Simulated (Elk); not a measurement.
SnTe: interstitial charge against volume per atom

All-electron APW+lo DFT of a crystal at fixed atoms; charges and moments inside the muffin-tin spheres and between them, moments signed along the start. The results are calculated, by Elk 11.2.3 patched.

Cell of the first row (space group Fm-3m, No. 225):
```
cell vectors (Å)
   0.0000     3.0921     3.0921
   3.0921     0.0000     3.0921
   3.0921     3.0921     0.0000
atoms (fractions of the cell vectors)
Sn  0.00000  0.00000  0.00000
Te  0.50000  0.50000  0.50000
```

Settings of every row: method all-electron APW+lo; functional PBE; relativity scalar; k mesh 8x8x8; filling fermi-dirac; smearing width 0.0544 eV; radius times cutoff 8; density cutoff 16 1/bohr; wave l max 10; potential l max 7; inner l max 3; radial mesh scale 2; empty states per atom 8; radial step 4; loop limit 120; point nuclei yes; added local orbitals none.

Atom:
| element | start moment (sign of the seed field) | sphere radius (Å) |
| --- | --- | --- |
| Sn | 0 | 1.3759 |
| Te | 0 | 1.3759 |

Limits: no spin-orbit coupling on heavy atoms.

Limits of some rows: small gap, it may come from the mesh (row 1, 2, 3, 4, 5, 6, 7, 11).

| row | volume per atom (Å³) | interstitial charge (electrons) |
| --- | --- | --- |
| 1 | 29.563 | 3.9648 |
| 2 | 30.192 | 3.9970 |
| 3 | 30.506 | 4.0123 |
| 4 | 30.821 | 4.0270 |
| 5 | 31.135 | 4.0413 |
| 6 | 31.45 | ? |
| 7 | 31.764 | 4.0682 |
| 8 | 32.079 | 4.0811 |
| 9 | 32.393 | 4.0935 |
| 10 | 32.708 | 4.1056 |
| 11 | 33.337 | 4.1285 |

Question: what interstitial charge should row 6 give?

Worked fit of interstitial charge. Take t = volume per atom − 31, in Å³. The shown rows have t = -1.437, -0.808, -0.494, -0.179, 0.135, 0.764, 1.079, 1.393, 1.708, 2.337. Least squares give interstitial charge = 4.03506 + 0.045354 × t − 0.002343 × t² electrons; a straight line predicts inner rows, each left out in turn, worse (root mean square 0.0021 against 0.00019 electrons). The rows lie off it by -0.0002, 0.0001, 0.0002, 0.0001, 0.0002, -0.0001, -0.0002, -0.0002, -0.0001, 0.0002. The withheld row has t = 0.45, so the fit gives 4.03506 + 0.045354 × (0.45) − 0.002343 × (0.45)² = 4.0550 electrons.

The calculation gave 4.0550 electrons. The fit meets it to the printed digit.

Time and hardware: 11 timed runs behind this (inputs of 2 atoms) took 26 to 67 s of wall time each (median 29 s), on one thread of Arm Neoverse N1 or Arm Neoverse V2 (where recorded). Launch command of the longest: `OMP_NUM_THREADS=1 elk`. Some hosts were shared with other jobs, which can slow a run.
